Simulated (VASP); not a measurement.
B2W:

```
W B
1.0
     3.02000    0.00000    0.00000
    -1.51000    2.61540    0.00000
     0.00000    0.00000    3.05000
W B
1 2
Direct
  0.00000 0.00000 0.00000
  0.66667 0.33333 0.50000
  0.33333 0.66667 0.50000
```

* Program: VASP 6.6.1
* Task: relaxation of cell and atoms
* Functional: r2SCAN
* Potentials or basis: VASP PAW PBE potentials, release 64 (W_sv, B)
* Cutoff: 600 eV
* k mesh: 8 × 8 × 8
* Occupations: fermi-dirac, width 0.05 eV
* Spin: no spin polarisation

At the start: pressure 34.1 GPa; volume 8.03 Å³/atom.

Problem. Where does the relaxation end?

Solution. Over 14 steps the energy falls by 93.8 meV/atom and the volume is 8.78 Å³/atom (+9.3 %); space group P6/mmm (No. 191, to 0.05 Å).

Step by step:
```csv
step,energy change (eV),largest force (eV/Å),pressure (GPa),volume (Å³)
1,0.0000,0.0000,34.07,24.09
2,0.3313,0.0000,-38.45,30.53
3,-0.2318,0.0000,-2.83,26.40
4,-0.2322,0.0000,-1.75,26.31
5,-0.2650,0.0000,-0.28,26.23
6,-0.2777,0.0000,1.62,26.14
7,-0.2782,0.0000,2.14,26.12
8,-0.2785,0.0000,2.71,26.10
9,-0.2762,0.0000,-4.45,26.69
10,-0.2807,0.0000,-0.36,26.34
11,-0.2811,0.0000,-0.34,26.35
12,-0.2812,0.0000,-0.33,26.36
13,-0.2811,0.0000,0.68,26.28
14,-0.2813,0.0000,0.03,26.33
```

Final structure:
```
CELL_PARAMETERS angstrom
3.00616 0.00000 0.00000
-1.50308 2.60341 0.00000
0.00000 0.00000 3.36484
ATOMIC_POSITIONS crystal
W 0.00000 0.00000 0.00000
B 0.66667 0.33333 0.50000
B 0.33333 0.66667 0.50000
```

Caveat: the PAW data sets were made with another functional, which shifts forces and pressure a little.

Timing: the r2SCAN cell relaxation behind this (3 atoms in its input) took 5.3 min of wall time on one MPI rank of Intel Xeon 6975P-C (Granite Rapids). Command: `mpirun -np 1 vasp_std > vasp.out`. The host was shared with other jobs.
